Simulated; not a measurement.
# FeB: spin spirals

Aim: the energy of flat spin spirals in FeB along Γ to S, by the generalised Bloch theorem, without spin-orbit coupling. The runs shown use PAW.

Program: an electronic-structure code. Level of theory: DFT, LDA, PAW with the program's default frozen-core files, scalar-relativistic. These are calculated values, not measurements.

1 further run of the same task is left out (it didn't finish).

### Step 1. Starting point

Symmetry: Cmcm, No. 63, orthorhombic system. Conventional cell: a = 2.905 Å, b = 7.584 Å, c = 2.921 Å, α = 90.00°, β = 90.00°, γ = 90.00°. Fe (site symmetry m2m) has 7 B at 2.15 to 2.18 Å as nearest neighbours. B (site symmetry m2m) has 2 B at 1.78 Å and 7 Fe at 2.15 to 2.18 Å as nearest neighbours.

Structure file:

```
CELL_PARAMETERS angstrom
1.45245 -3.79190 0.00000
1.45245 3.79190 0.00000
0.00000 0.00000 2.92077
ATOMIC_POSITIONS crystal
Fe 0.85423 0.14577 0.75000
Fe 0.14577 0.85423 0.25000
B 0.56661 0.43339 0.75000
B 0.43339 0.56661 0.25000
```

Atoms are numbered in the order of the input: Fe1, Fe2, B3, B4.

### Step 2. Free moments from the typed start, PAW

Input file input.yaml:

```yaml
crystal:
  lattice:
    - [1.45245122, -3.79189529, 0.0]
    - [1.45245122, 3.79189529, 0.0]
    - [0.0, 0.0, 2.92077102]
  atoms:
    - { symbol: Fe, position: [0.85423014, 0.14576986, 0.75], spin: 3.0 }
    - { symbol: Fe, position: [0.14576986, 0.85423014, 0.25], spin: 3.0 }
    - { symbol: B, position: [0.56660974, 0.43339026, 0.75] }
    - { symbol: B, position: [0.43339026, 0.56660974, 0.25] }
magnetization:
  spin_polarized: true
kpoints:
  mp_grid: { grid: [10, 10, 10] }
scf:
  occupations: { method: fermi_dirac, width: 0.05 }
  lower_state_search: "off"
hamiltonian:
  xc: lda
  pseudopotentials: { kind: paw }
output:
  forces: true
  stress: true
  eigenvalues: true
```

Run with:

```
$ dft run input.yaml --threads 2 --pin off --max-ram 6144MiB --backend cpu --events-out ev --progress --plain --runs-dir out
```

Standard output (excerpt; [...] marks lines left out):

```text
[...]
Pseudopotentials: kind: paw
Pseudopotential: Fe, paw, valence charge 16, recommended cutoff 420 eV (normal)
Pseudopotential: B, paw, valence charge 3, recommended cutoff 420 eV (normal)
Functional definition: SPW92
[...]
Crystal: 4 atoms, lattice volume = 32.173 Å³
Basis set: ecut = 420 eV, 621 PW (Γ)
Bands: 27, of which v1, the nominal top of the filled ones, is band 19 counted from 1 (18 counted from 0)
Symmetry: 8 space group operations
Space group: Cmcm (ITA 63), of the structure as read, at distance tolerance 3.2e-5 Å
Magnetic group: BNS 63.457 (UNI 555), of the structure as read, at distance tolerance 3.2e-5 Å
k-points: 186 of 1000
[...]
Starting moments: Σ|m| = 6 μB on 2 of 4 sites
[...]
SCF iter   1: F=—  HF=-9141.864315 eV  |F-HF|=—  |Δ(HF+E_count)|=         —  Δρ=1.27e-1 (↑1.27e-1 ↓4.21e-2)  dr2=6.02e0  dr2_m=1.19e0  M=4.032 μB ∫|m|=4.345 μB  β_m=0.30  ethr=3.10e-3  ⟨swp⟩=5.5  Hψ=37024  notcnv=0
[...]
spin=Collinear: Kerker preconditioning applied to the charge; magnetization (m = ρ↑ − ρ↓) channel mixes plain (no charge-response kernel on spin).
[...]
spin-set hold released at iteration 2 (the charge has settled, or the pull on large starting moments outlasts its swing): the magnetisation degrees of freedom join the quasi-Newton model from the next iteration; the mixer history was flushed
[...]
SCF iter  11: F=-9141.239804 eV  HF=-9141.239804 eV  |F-HF|=6.80e-9  |Δ(HF+E_count)|=   5.36e-8  Δρ=3.21e-6 (↑2.58e-6 ↓3.21e-6)  dr2=1.07e-8  dr2_m=2.56e-10  M=2.764 μB ∫|m|=3.024 μB  ethr=2.63e-10  ⟨swp⟩=9.2  Hψ=40096  notcnv=0
[...]
SCF converged after 11 iterations
Magnetization: 2.7636 μB (20.3818 up, 17.6182 down)
Absolute magnetization: 3.0243 μB (∫|ρ↑−ρ↓|, with the PAW one-centre terms)
Spin contamination: 0.0333 ħ² per cell (⟨S²⟩ above its minimum at these occupations)
Per-site moments (μB) at R_I (Å): [(1.3815566610838461, 0.8849774867854109), (1.381556661083846, 0.8849774867854109), (-0.03339698512797178, 0.7325156115775356), (-0.0333969851279716, 0.7325156115775356)]
Free energy (F): -9141.239804 eV
[...]
E sigma→0 (E₀):  -9141.227260 eV
Entropy (-TS):   -0.025090 eV (-6.272 meV/atom)
Fermi energy:    17.998985 eV
[...]
--- Forces (eV/Å), atoms counted from 1 ---
  atom   1  Fe     0.00000000    -0.60946159     0.00000000
  atom   2  Fe     0.00000000     0.60946159     0.00000000
  atom   3  B      0.00000000    -0.28242722     0.00000000
  atom   4  B      0.00000000     0.28242722     0.00000000
[...]
--- Stress (GPa, compression-positive) ---
      -19.033593       0.000000       0.000000
        0.000000     -20.334949       0.000000
        0.000000       0.000000     -13.139463
  P = ⅓ Tr σ = -17.5027 GPa (-175.027 kbar)
--- Band table (eV; the first three rows and the last of 372) ---
  k-point 0 ↑: bands = ["-69.3102", "-69.2593", "-35.8265", "-35.7858", "-35.7742", "-35.7594", "-35.6659", "-35.5706", "4.2515", "10.6974", "13.4826", "13.6148", "14.0222", "14.1154", "14.9824", "15.7807", "16.0675", "16.6387", "16.7410", "16.9655", "17.2549", "20.3633", "21.4649", [...]
[...]
```

Wall time 19 s (2 threads of Intel Xeon Platinum 8259CL at 2.50GHz (Skylake/Cascade Lake), shared host); peak memory 0.51 GiB.

In short: total moment 2.76 μB; site moments Fe1 1.38, Fe2 1.38, B3 -0.03, B4 -0.03 μB; pressure -17.50 GPa; no gap.

### Step 3. Spiral at q = 0, PAW

Input file input.yaml:

```yaml
crystal:
  lattice:
    - [1.45245122, -3.79189529, 0.0]
    - [1.45245122, 3.79189529, 0.0]
    - [0.0, 0.0, 2.92077102]
  atoms:
    - { symbol: Fe, position: [0.85423014, 0.14576986, 0.75], spin: 1.4, spin_axis: [1.0, 0.0, 0.0] }
    - { symbol: Fe, position: [0.14576986, 0.85423014, 0.25], spin: 1.4, spin_axis: [1.0, 0.0, 0.0] }
    - { symbol: B, position: [0.56660974, 0.43339026, 0.75] }
    - { symbol: B, position: [0.43339026, 0.56660974, 0.25] }
magnetization:
  noncollinear: true
  spin_spiral: { q: [0.0, 0.0, 0.0] }
kpoints:
  mp_grid: { grid: [10, 10, 10] }
scf:
  occupations: { method: fermi_dirac, width: 0.05 }
  lower_state_search: "off"
hamiltonian:
  xc: lda
  pseudopotentials: { kind: paw }
output:
  eigenvalues: false
```

Run with:

```
$ dft run input.yaml --threads 2 --pin off --max-ram 6144MiB --backend cpu --events-out ev --progress --plain --runs-dir out
```

Standard output (excerpt; [...] marks lines left out):

```text
settings of this run that can trade accuracy for cost: output.eigenvalues: false. Do not mix this run's numbers with those of runs without the same settings; the input reference describes each key
[...]
[... 4 set-up lines as earlier in the session ...]
[...]
Crystal: 4 atoms, lattice volume = 32.173 Å³
Basis set: ecut = 420 eV, 621 PW (Γ)
Bands: 46, of which v1, the nominal top of the filled ones, is band 38 counted from 1 (37 counted from 0)
[... 1 set-up line as earlier in the session ...]
k-points: 186 of 1000
Spin spiral: q = (0, 0, 0) of the reciprocal vectors; moments are told in the frame that turns with it, a site's in that at the site
[...]
Starting moments: Σ|m| = 2.8 μB on 2 of 4 sites
[...]
SCF iter  16: F=-9141.239805 eV  HF=-9141.239805 eV  |F-HF|=3.06e-10  |Δ(HF+E_count)|=   3.34e-8  Δρ=6.37e-6  dr2=2.37e-9  dr2_m=2.99e-9  ethr=2.63e-10  |M|=2.76e0 ∫|m|=3.02e0 μB  |m|>n=0.0e0 m-floor=0.0e0 τ_xc=1.1e-23  ⟨swp⟩=1.6  Hψ=21834  notcnv=0
[...]
SCF converged after 16 iterations
Magnetization: |M| = 2.7636 μB,  M = (+2.7636, +0.0000, +0.0000) μB
Absolute magnetization: 3.0244 μB (∫|m|, with the PAW one-centre terms)
  site 0: m = (+1.3816, +0.0000, +0.0000) μB, |m| = 1.3816 μB  (R = 0.88 Å)
  site 1: m = (+1.3816, +0.0000, +0.0000) μB, |m| = 1.3816 μB  (R = 0.88 Å)
  site 2: m = (-0.0334, -0.0000, +0.0000) μB, |m| = 0.0334 μB  (R = 0.73 Å)
  site 3: m = (-0.0334, -0.0000, +0.0000) μB, |m| = 0.0334 μB  (R = 0.73 Å)
Free energy (F): -9141.239805 eV
[...]
E sigma→0 (E₀):  -9141.227260 eV
Entropy (-TS):   -0.025090 eV (-6.272 meV/atom)
Fermi energy:    17.998939 eV
[...]
settings of this run that can trade accuracy for cost: output.eigenvalues: false. Do not mix this run's numbers with those of runs without the same settings; the input reference describes each key
```

Wall time 69 s (2 threads of Intel Xeon Platinum 8259CL at 2.50GHz (Skylake/Cascade Lake), shared host); peak memory 0.75 GiB.

In short: moment of the cell in the turning frame 2.76 μB; moments (x, y, z) Fe1 (1.38, 0.00, 0.00), Fe2 (1.38, 0.00, 0.00), B3 (-0.03, 0.00, 0.00), B4 (-0.03, 0.00, 0.00) μB.

### Step 4. Spiral at 0.2 of the way from Γ to S, PAW

Edit input.yaml of step 3 so:

```diff
@@ -12,5 +12,5 @@
   noncollinear: true
-  spin_spiral: { q: [0.0, 0.0, 0.0] }
+  spin_spiral: { q: [0.0, 0.1, 0.0] }
 kpoints:
-  mp_grid: { grid: [10, 10, 10] }
+  mp_grid: { grid: [10, 10, 10], shift: [0.0, 0.5, 0.0] }
 scf:
```

Run with:

```
$ dft run input.yaml --threads 2 --pin off --max-ram 6144MiB --backend cpu --events-out ev --progress --plain --runs-dir out
```

Standard output (excerpt; [...] marks lines left out):

```text
settings of this run that can trade accuracy for cost: output.eigenvalues: false. Do not mix this run's numbers with those of runs without the same settings; the input reference describes each key
[...]
[... 4 set-up lines as earlier in the session ...]
[...]
Crystal: 4 atoms, lattice volume = 32.173 Å³
Basis set: ecut = 420 eV, 621 PW (Γ)
Bands: 46, of which v1, the nominal top of the filled ones, is band 38 counted from 1 (37 counted from 0)
Symmetry: 2 space group operations
k-points: 300 of 1000
Spin spiral: q = (0, 0.1, 0) of the reciprocal vectors; moments are told in the frame that turns with it, a site's in that at the site
[...]
Starting moments: Σ|m| = 2.8 μB on 2 of 4 sites
[...]
SCF iter  21: F=-9141.227494 eV  HF=-9141.227494 eV  |F-HF|=6.37e-8  |Δ(HF+E_count)|=   4.33e-9  Δρ=1.43e-5  dr2=6.49e-8  dr2_m=7.77e-10  ethr=2.18e-10  |M|=2.72e0 ∫|m|=3.00e0 μB  |m|>n=0.0e0 m-floor=0.0e0 τ_xc=1.6e-18  ⟨swp⟩=1.2  Hψ=33575  notcnv=0
[...]
SCF converged after 21 iterations
Magnetization: |M| = 2.7238 μB,  M = (+2.7238, +0.0000, +0.0000) μB
Absolute magnetization: 3.0001 μB (∫|m|, with the PAW one-centre terms)
  site 0: m = (+1.3663, +0.0345, +0.0000) μB, |m| = 1.3667 μB  (R = 0.88 Å)
  site 1: m = (+1.3663, -0.0345, +0.0000) μB, |m| = 1.3667 μB  (R = 0.88 Å)
  site 2: m = (-0.0322, +0.0014, +0.0000) μB, |m| = 0.0322 μB  (R = 0.73 Å)
  site 3: m = (-0.0322, -0.0014, +0.0000) μB, |m| = 0.0322 μB  (R = 0.73 Å)
Free energy (F): -9141.227494 eV
[...]
E sigma→0 (E₀):  -9141.213899 eV
Entropy (-TS):   -0.027189 eV (-6.797 meV/atom)
Fermi energy:    17.992492 eV
[...]
settings of this run that can trade accuracy for cost: output.eigenvalues: false. Do not mix this run's numbers with those of runs without the same settings; the input reference describes each key
```

Run time: 2.4 min. Hardware: 2 threads of Intel Xeon Platinum 8259CL at 2.50GHz (Skylake/Cascade Lake), shared host; peak memory 1 GiB.

Read from it: moment of the cell in the turning frame 2.72 μB; moments (x, y, z) Fe1 (1.37, 0.03, 0.00), Fe2 (1.37, -0.03, 0.00), B3 (-0.03, 0.00, 0.00), B4 (-0.03, 0.00, 0.00) μB.

### Step 5. Spiral at 0.4 of the way from Γ to S, PAW

Edit input.yaml of step 4 so:

```diff
@@ -12,5 +12,5 @@
   noncollinear: true
-  spin_spiral: { q: [0.0, 0.1, 0.0] }
+  spin_spiral: { q: [0.0, 0.2, 0.0] }
 kpoints:
-  mp_grid: { grid: [10, 10, 10], shift: [0.0, 0.5, 0.0] }
+  mp_grid: { grid: [10, 10, 10] }
 scf:
```

Run with:

```
$ dft run input.yaml --threads 2 --pin off --max-ram 6144MiB --backend cpu --events-out ev --progress --plain --runs-dir out
```

Standard output (excerpt; [...] marks lines left out):

```text
settings of this run that can trade accuracy for cost: output.eigenvalues: false. Do not mix this run's numbers with those of runs without the same settings; the input reference describes each key
[...]
[... 4 set-up lines as earlier in the session ...]
[...]
Crystal: 4 atoms, lattice volume = 32.173 Å³
Basis set: ecut = 420 eV, 621 PW (Γ)
Bands: 46, of which v1, the nominal top of the filled ones, is band 38 counted from 1 (37 counted from 0)
[... 1 set-up line as earlier in the session ...]
k-points: 312 of 1000
Spin spiral: q = (0, 0.2, 0) of the reciprocal vectors; moments are told in the frame that turns with it, a site's in that at the site
[...]
Starting moments: Σ|m| = 2.8 μB on 2 of 4 sites
[...]
SCF iter  20: F=-9141.195867 eV  HF=-9141.195867 eV  |F-HF|=5.78e-8  |Δ(HF+E_count)|=   5.06e-7  Δρ=1.90e-5  dr2=8.68e-8  dr2_m=3.19e-9  ethr=1.32e-10  |M|=2.65e0 ∫|m|=2.95e0 μB  |m|>n=0.0e0 m-floor=0.0e0 τ_xc=2.9e-18  ⟨swp⟩=4.0  Hψ=44759  notcnv=0
[...]
SCF converged after 20 iterations
Magnetization: |M| = 2.6515 μB,  M = (+2.6515, -0.0000, +0.0000) μB
Absolute magnetization: 2.9558 μB (∫|m|, with the PAW one-centre terms)
  site 0: m = (+1.3405, +0.0248, +0.0000) μB, |m| = 1.3408 μB  (R = 0.88 Å)
  site 1: m = (+1.3405, -0.0248, +0.0000) μB, |m| = 1.3408 μB  (R = 0.88 Å)
  site 2: m = (-0.0279, +0.0034, +0.0000) μB, |m| = 0.0281 μB  (R = 0.73 Å)
  site 3: m = (-0.0279, -0.0034, +0.0000) μB, |m| = 0.0281 μB  (R = 0.73 Å)
Free energy (F): -9141.195867 eV
[...]
E sigma→0 (E₀):  -9141.181024 eV
Entropy (-TS):   -0.029686 eV (-7.422 meV/atom)
Fermi energy:    17.962061 eV
[...]
settings of this run that can trade accuracy for cost: output.eigenvalues: false. Do not mix this run's numbers with those of runs without the same settings; the input reference describes each key
```

Run time: 2.3 min. Hardware: 2 threads of Intel Xeon Platinum 8259CL at 2.50GHz (Skylake/Cascade Lake), shared host; peak memory 1 GiB.

Result: moment of the cell in the turning frame 2.65 μB; moments (x, y, z) Fe1 (1.34, 0.02, 0.00), Fe2 (1.34, -0.02, 0.00) μB.

### Step 6. Spiral at 0.6 of the way from Γ to S, PAW

Edit input.yaml of step 5 so:

```diff
@@ -12,5 +12,5 @@
   noncollinear: true
-  spin_spiral: { q: [0.0, 0.2, 0.0] }
+  spin_spiral: { q: [0.0, 0.3, 0.0] }
 kpoints:
-  mp_grid: { grid: [10, 10, 10] }
+  mp_grid: { grid: [10, 10, 10], shift: [0.0, 0.5, 0.0] }
 scf:
```

Run with:

```
$ dft run input.yaml --threads 2 --pin off --max-ram 6144MiB --backend cpu --events-out ev --progress --plain --runs-dir out
```

Standard output (excerpt; [...] marks lines left out):

```text
settings of this run that can trade accuracy for cost: output.eigenvalues: false. Do not mix this run's numbers with those of runs without the same settings; the input reference describes each key
[...]
[... 4 set-up lines as earlier in the session ...]
[...]
Crystal: 4 atoms, lattice volume = 32.173 Å³
Basis set: ecut = 420 eV, 621 PW (Γ)
Bands: 46, of which v1, the nominal top of the filled ones, is band 38 counted from 1 (37 counted from 0)
[... 1 set-up line as earlier in the session ...]
k-points: 300 of 1000
Spin spiral: q = (0, 0.3, 0) of the reciprocal vectors; moments are told in the frame that turns with it, a site's in that at the site
[...]
Starting moments: Σ|m| = 2.8 μB on 2 of 4 sites
[...]
SCF iter  18: F=-9141.151590 eV  HF=-9141.151591 eV  |F-HF|=6.50e-8  |Δ(HF+E_count)|=  9.46e-11  Δρ=1.43e-5  dr2=6.54e-8  dr2_m=1.19e-9  ethr=2.63e-10  |M|=2.54e0 ∫|m|=2.88e0 μB  |m|>n=0.0e0 m-floor=0.0e0 τ_xc=3.9e-18  ⟨swp⟩=3.0  Hψ=37957  notcnv=0
[...]
SCF converged after 18 iterations
Magnetization: |M| = 2.5449 μB,  M = (+2.5449, -0.0000, +0.0000) μB
Absolute magnetization: 2.8823 μB (∫|m|, with the PAW one-centre terms)
  site 0: m = (+1.3018, -0.0559, +0.0000) μB, |m| = 1.3030 μB  (R = 0.88 Å)
  site 1: m = (+1.3018, +0.0559, +0.0000) μB, |m| = 1.3030 μB  (R = 0.88 Å)
  site 2: m = (-0.0211, +0.0056, +0.0000) μB, |m| = 0.0219 μB  (R = 0.73 Å)
  site 3: m = (-0.0211, -0.0056, +0.0000) μB, |m| = 0.0219 μB  (R = 0.73 Å)
Free energy (F): -9141.151590 eV
[...]
E sigma→0 (E₀):  -9141.135178 eV
Entropy (-TS):   -0.032826 eV (-8.206 meV/atom)
Fermi energy:    17.913238 eV
[...]
settings of this run that can trade accuracy for cost: output.eigenvalues: false. Do not mix this run's numbers with those of runs without the same settings; the input reference describes each key
```

Wall time 1.7 min (2 threads of Intel Xeon Platinum 8259CL at 2.50GHz (Skylake/Cascade Lake), shared host); peak memory 1 GiB.

Result: moment of the cell in the turning frame 2.54 μB; moments (x, y, z) Fe1 (1.30, -0.06, 0.00), Fe2 (1.30, 0.06, 0.00) μB.

### Step 7. Spiral at 0.8 of the way from Γ to S, PAW

Edit input.yaml of step 6 so:

```diff
@@ -12,5 +12,5 @@
   noncollinear: true
-  spin_spiral: { q: [0.0, 0.3, 0.0] }
+  spin_spiral: { q: [0.0, 0.4, 0.0] }
 kpoints:
-  mp_grid: { grid: [10, 10, 10], shift: [0.0, 0.5, 0.0] }
+  mp_grid: { grid: [10, 10, 10] }
 scf:
```

Run with:

```
$ dft run input.yaml --threads 2 --pin off --max-ram 6144MiB --backend cpu --events-out ev --progress --plain --runs-dir out
```

Standard output (excerpt; [...] marks lines left out):

```text
settings of this run that can trade accuracy for cost: output.eigenvalues: false. Do not mix this run's numbers with those of runs without the same settings; the input reference describes each key
[...]
[... 4 set-up lines as earlier in the session ...]
[...]
Crystal: 4 atoms, lattice volume = 32.173 Å³
Basis set: ecut = 420 eV, 621 PW (Γ)
Bands: 46, of which v1, the nominal top of the filled ones, is band 38 counted from 1 (37 counted from 0)
[... 1 set-up line as earlier in the session ...]
k-points: 312 of 1000
Spin spiral: q = (0, 0.4, 0) of the reciprocal vectors; moments are told in the frame that turns with it, a site's in that at the site
[...]
Starting moments: Σ|m| = 2.8 μB on 2 of 4 sites
[...]
SCF converged after 20 iterations
an eigenvalue changed by more than its tolerance at an iteration that met the thresholds in force, so the SCF went on 1 time: the last check found none over its tolerance
Magnetization: |M| = 2.3931 μB,  M = (+2.3931, +0.0000, +0.0000) μB
Absolute magnetization: 2.7981 μB (∫|m|, with the PAW one-centre terms)
  site 0: m = (+1.2425, -0.2339, +0.0000) μB, |m| = 1.2643 μB  (R = 0.88 Å)
  site 1: m = (+1.2425, +0.2339, +0.0000) μB, |m| = 1.2644 μB  (R = 0.88 Å)
  site 2: m = (-0.0128, +0.0080, +0.0000) μB, |m| = 0.0151 μB  (R = 0.73 Å)
  site 3: m = (-0.0128, -0.0080, +0.0000) μB, |m| = 0.0151 μB  (R = 0.73 Å)
Free energy (F): -9141.109949 eV
[...]
E sigma→0 (E₀):  -9141.092010 eV
Entropy (-TS):   -0.035879 eV (-8.970 meV/atom)
Fermi energy:    17.853414 eV
[...]
settings of this run that can trade accuracy for cost: output.eigenvalues: false. Do not mix this run's numbers with those of runs without the same settings; the input reference describes each key
```

Wall time 2.4 min (2 threads of Intel Xeon Platinum 8259CL at 2.50GHz (Skylake/Cascade Lake), shared host); peak memory 1.1 GiB.

Read from it: moment of the cell in the turning frame 2.39 μB; moments (x, y, z) Fe1 (1.24, -0.23, 0.00), Fe2 (1.24, 0.23, 0.00) μB.

### Step 8. Spiral at 1 of the way from Γ to S, PAW

Edit input.yaml of step 7 so:

```diff
@@ -12,5 +12,5 @@
   noncollinear: true
-  spin_spiral: { q: [0.0, 0.4, 0.0] }
+  spin_spiral: { q: [0.0, 0.5, 0.0] }
 kpoints:
-  mp_grid: { grid: [10, 10, 10] }
+  mp_grid: { grid: [10, 10, 10], shift: [0.0, 0.5, 0.0] }
 scf:
```

Run with:

```
$ dft run input.yaml --threads 2 --pin off --max-ram 6144MiB --backend cpu --events-out ev --progress --plain --runs-dir out
```

Standard output (excerpt; [...] marks lines left out):

```text
settings of this run that can trade accuracy for cost: output.eigenvalues: false. Do not mix this run's numbers with those of runs without the same settings; the input reference describes each key
[...]
[... 4 set-up lines as earlier in the session ...]
[...]
Crystal: 4 atoms, lattice volume = 32.173 Å³
Basis set: ecut = 420 eV, 621 PW (Γ)
Bands: 46, of which v1, the nominal top of the filled ones, is band 38 counted from 1 (37 counted from 0)
[... 1 set-up line as earlier in the session ...]
k-points: 300 of 1000
Spin spiral: q = (0, 0.5, 0) of the reciprocal vectors; moments are told in the frame that turns with it, a site's in that at the site
[...]
Starting moments: Σ|m| = 2.8 μB on 2 of 4 sites
[...]
SCF iter  41: F=-9141.094381 eV  HF=-9141.094381 eV  |F-HF|=2.13e-9  |Δ(HF+E_count)|=   6.57e-8  Δρ=5.91e-6  dr2=2.95e-9  dr2_m=3.20e-9  ethr=2.63e-10  |M|=2.10e0 ∫|m|=2.72e0 μB  |m|>n=0.0e0 m-floor=0.0e0 τ_xc=4.9e-18  ⟨swp⟩=1.0  Hψ=47356  notcnv=0
[...]
SCF converged after 41 iterations
Magnetization: |M| = 2.0963 μB,  M = (+2.0963, +0.0001, +0.0000) μB
Absolute magnetization: 2.7233 μB (∫|m|, with the PAW one-centre terms)
  site 0: m = (+1.1075, -0.5456, +0.0000) μB, |m| = 1.2346 μB  (R = 0.88 Å)
  site 1: m = (+1.1075, +0.5457, +0.0000) μB, |m| = 1.2346 μB  (R = 0.88 Å)
  site 2: m = (-0.0022, +0.0101, +0.0000) μB, |m| = 0.0103 μB  (R = 0.73 Å)
  site 3: m = (-0.0021, -0.0101, +0.0000) μB, |m| = 0.0103 μB  (R = 0.73 Å)
Free energy (F): -9141.094381 eV
[...]
E sigma→0 (E₀):  -9141.076636 eV
Entropy (-TS):   -0.035490 eV (-8.872 meV/atom)
Fermi energy:    17.826356 eV
[...]
settings of this run that can trade accuracy for cost: output.eigenvalues: false. Do not mix this run's numbers with those of runs without the same settings; the input reference describes each key
```

It took 5.5 min on 2 threads of Intel Xeon Platinum 8259CL at 2.50GHz (Skylake/Cascade Lake), shared host; peak memory 1 GiB.

Read from it: moment of the cell in the turning frame 2.10 μB; moments (x, y, z) Fe1 (1.11, -0.55, 0.00), Fe2 (1.11, 0.55, 0.00) μB.

[end of part 1 of 2]
